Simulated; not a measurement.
**Be4Si2H2O9, one structure, two calculations**

Cell: a computed structure from the Materials Project (it need not be an observed phase), atoms as given.

```cif
data_Be4Si2H2O9
_symmetry_space_group_name_H-M 'Cmc2_1'
_symmetry_Int_Tables_number 36
_cell_length_a 8.7809
_cell_length_b 15.4008
_cell_length_c 4.6117
_cell_angle_alpha 90.000
_cell_angle_beta 90.000
_cell_angle_gamma 90.000
loop_
_atom_site_label
_atom_site_type_symbol
_atom_site_symmetry_multiplicity
_atom_site_Wyckoff_symbol
_atom_site_fract_x
_atom_site_fract_y
_atom_site_fract_z
Be1 Be 8 b 0.1727 0.9476 0.0058
Be5 Be 8 b 0.3258 0.7801 0.0015
Si Si 8 b 0.6757 0.1144 0.0027
H13 H 4 a 0.5000 0.6359 0.3160
H15 H 4 a 0.5000 0.6981 0.8033
O17 O 8 b 0.7117 0.1245 0.3503
O21 O 8 b 0.7897 0.0423 0.8542
O25 O 8 b 0.7093 0.2090 0.8493
O29 O 4 a 0.5000 0.9143 0.4434
O31 O 4 a 0.5000 0.5877 0.4533
O33 O 4 a 0.5000 0.7455 0.9441
```

One atom of each set is listed; the run and its k-mesh use a cell of 34 atoms with edges of 8.86, 8.86, 4.61 Å.

First run. Computed with an electronic-structure code: DFT, PBE, plane waves and PAW, scalar-relativistic, 420 eV cutoff, Γ-centred 3×3×5 k-points, Fermi–Dirac smearing 0.02 eV.

```
site  V_zz (10²¹ V/m²)     η
 Be1             -0.20  0.56
 Be5             -0.15  0.65
  Si              0.45  0.81
 H13              3.96  0.08
 H15              3.91  0.08
 O17             -6.56  0.71
 O21             -6.44  0.80
 O25             -6.33  0.72
 O29              9.19  0.18
 O31             11.94  0.61
 O33             11.69  0.62
```

Second run. The same atoms and settings, except that the functional is r2SCAN and the cutoff is 500 eV.

(1) What does the second run give?

Results:

(1) 

```json
{"site": "Be1", "V_zz": "-0.19", "η": "0.55", "change of V_zz": "+0.01"}
{"site": "Be5", "V_zz": "-0.14", "η": "0.65", "change of V_zz": "+0.01"}
{"site": "Si", "V_zz": "0.43", "η": "0.81", "change of V_zz": "-0.02"}
{"site": "H13", "V_zz": "3.88", "η": "0.08", "change of V_zz": "-0.08"}
{"site": "H15", "V_zz": "3.83", "η": "0.08", "change of V_zz": "-0.08"}
{"site": "O17", "V_zz": "-6.40", "η": "0.75", "change of V_zz": "+0.16"}
{"site": "O21", "V_zz": "-6.27", "η": "0.83", "change of V_zz": "+0.17"}
{"site": "O25", "V_zz": "-6.16", "η": "0.75", "change of V_zz": "+0.17"}
{"site": "O29", "V_zz": "9.07", "η": "0.19", "change of V_zz": "-0.12"}
{"site": "O31", "V_zz": "12.46", "η": "0.56", "change of V_zz": "+0.52"}
{"site": "O33", "V_zz": "12.20", "η": "0.57", "change of V_zz": "+0.51"}
```

The largest change of V_zz is on O31, from 11.94 to 12.46. In per cent, |V_zz| changes by -2 on H, -3 to +4 on O (all sites that start above 0.5).

For the second run: At this cell the principal stresses reach 5 GPa in size with r2SCAN, which can matter for small gradients. The largest force is 0.5 eV/Å, so the atoms aren't at the calculated equilibrium and relaxing them would move these values.

Cost: of two timed runs behind this (inputs of 34 atoms), the shorter took 92 s of wall time and the longer 2.9 min, on one thread of Arm Neoverse V1. Launch command: `dft run input.yaml --threads 1 --pin off --max-ram 2560MiB --backend cpu --events-out ev --progress --plain --runs-dir out`. The hosts were shared, so the times are rough. The program was a development build.
